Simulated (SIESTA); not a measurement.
Crystal: GaP.

```
Ga P
1.0
     3.84172    0.00000    0.00000
    -1.92086    3.32703    0.00000
     0.00000    0.00000    6.33293
Ga P
2 2
Direct
  0.33333 0.66667 0.00005
  0.66667 0.33333 0.50005
  0.33333 0.66667 0.37395
  0.66667 0.33333 0.87395
```

Measurements of this composition are mostly on another form, of space group No. 216.

Base run:

```yaml
Program: SIESTA 5.4.2
Functional: PBEsol
Potentials_or_basis: PseudoDojo 0.4 standard (PBEsol files)
Basis: DZP (energy shift 0.003 Ry; two zetas on semicore shells)
Grid_cutoff: 800 Ry
Energy_shift: 0.003 Ry
k_mesh: 8 × 8 × 4
Occupations: fermi-dirac, width 0.05 eV
Spin: no spin polarisation
```

Its results: band gap on the k mesh 1.28 eV, direct; pressure 0.1 GPa.

Q: The run is repeated on the same cell with these changes: functional from PBEsol to LDA; potentials or basis from PseudoDojo 0.4 standard (PBEsol files) to PseudoDojo 0.4 standard (LDA files). What comes out?

A: Band gap on the k mesh 1.20 eV, direct; pressure -2.2 GPa.

Caveats: the basis of atomic orbitals isn't converged, which shifts pressures, moduli and gaps.

Wall times with 4 atoms in the input: LDA band structure, 2.3 min on one thread of Arm Neoverse V1; PBEsol single point, 2.4 min on one thread of Arm Neoverse V2. Launch command: `siesta < GaP.fdf > GaP.out 2>&1`. The times give a sense of scale, and aren't a controlled comparison. The hosts were shared with other jobs.
